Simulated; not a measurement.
## Migration of As in GaP

Theory: DFT PBE, scalar-relativistic, plane waves, PAW. (420 eV cutoff, 2×3×3 k-mesh, shifted by half a step, Gaussian smearing of 0.02 eV, no spin polarisation)

Host crystal, relaxed:

```cif
data_structure
_symmetry_space_group_name_H-M 'P 1'
_symmetry_Int_Tables_number 1
_cell_length_a 3.8811
_cell_length_b 3.8811
_cell_length_c 6.3938
_cell_angle_alpha 90.000
_cell_angle_beta 90.000
_cell_angle_gamma 120.000
_cell_volume 83.41
loop_
_atom_site_label
_atom_site_type_symbol
_atom_site_fract_x
_atom_site_fract_y
_atom_site_fract_z
_atom_site_occupancy
Ga1 Ga 0.66667 0.33333 0.49995 1
Ga2 Ga 0.33333 0.66667 0.99995 1
P1 P 0.66667 0.33333 0.87405 1
P2 P 0.33333 0.66667 0.37405 1
```

In a supercell of 12 host sites, As trades places with a neighbouring P vacancy, moving 3.88 Å between the relaxed ends. Climbing-image nudged elastic band at fixed cell with images 0 (start) to 6 (end), the path measured over all atoms, converged to 0.05 eV/Å; the order of the saddle wasn't checked, and the small cell leaves errors of about a tenth of an eV.

Supercell rows in host cell vectors: 0 0 1; 2 1 0; -1 1 0. As was set at (0.667, 0.333, 0.874) of the host cell.

At the relaxed start As has 1 Ga at 2.46 Å, 3 Ga at 2.57 Å.

A cell with an odd number of electrons and no spin polarisation is a metal by construction and may be lower with spin.

What barrier does the band give, and what surrounds the atom at the top?

1.35 eV at image 3, where As has 1 Ga at 2.41 Å, 1 Ga at 2.56 Å, 1 Ga at 2.74 Å, 1 P at 2.79 Å, 1 Ga at 3.07 Å.

Run time: a run of the PBE path search behind this (11 atoms in its input) took 5.3 min of wall time on 4 threads of Intel Xeon 6975P-C (Granite Rapids), with a peak memory of 1.5 GiB. Launch command: `dft run input.yaml --threads 4 --pin off --max-ram 8192MiB --backend cpu --events-out ev --progress --plain --runs-dir out`. The machine was shared with other jobs. The program was a development build.
